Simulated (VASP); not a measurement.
A run of VASP 6.6.1:

The input INCAR:

```
PREC = Accurate ; ENCUT = 520
EDIFF = 1E-7 ; ISMEAR = 0
SIGMA = 0.15 ; LREAL = False
LASPH = True ; NELM = 100
ALGO = Fast ; ISIF = 2
LWAVE = False ; LCHARG = True
GGA = PE ; LELF = True
LVHAR = True ; NBANDS = 11
```

KPOINTS

```
Automatic mesh
0
Gamma
  16 16 16
```

POSCAR

```
AlAs
1.0
    0.0000000000      2.7808788000      2.6484560000
    2.7808788000      0.0000000000      2.6484560000
    2.7808788000      2.7808788000      0.0000000000
Al As
1 1
Direct
    0.5000000000      0.5000000000      0.5000000000
    0.0000000000      0.0000000000      0.0000000000
```

Potentials or basis: VASP PAW PBE potentials, release 64 (Al, As).

Run with:

```bash
$ cat potpaw_PBE.64/Al/POTCAR potpaw_PBE.64/As/POTCAR > POTCAR
$ mpirun -np 1 vasp_std > vasp.out
```

Hardware: 1 thread of AMD EPYC 9R45 (Zen 5), with other jobs on the host.

Problem. How long does it take, and how much memory?

Solution. It took 85 s on 1 thread of AMD EPYC 9R45 (Zen 5) (shared host), peak memory 0.26 GiB. Counts: scf iterations 13, k points 349.
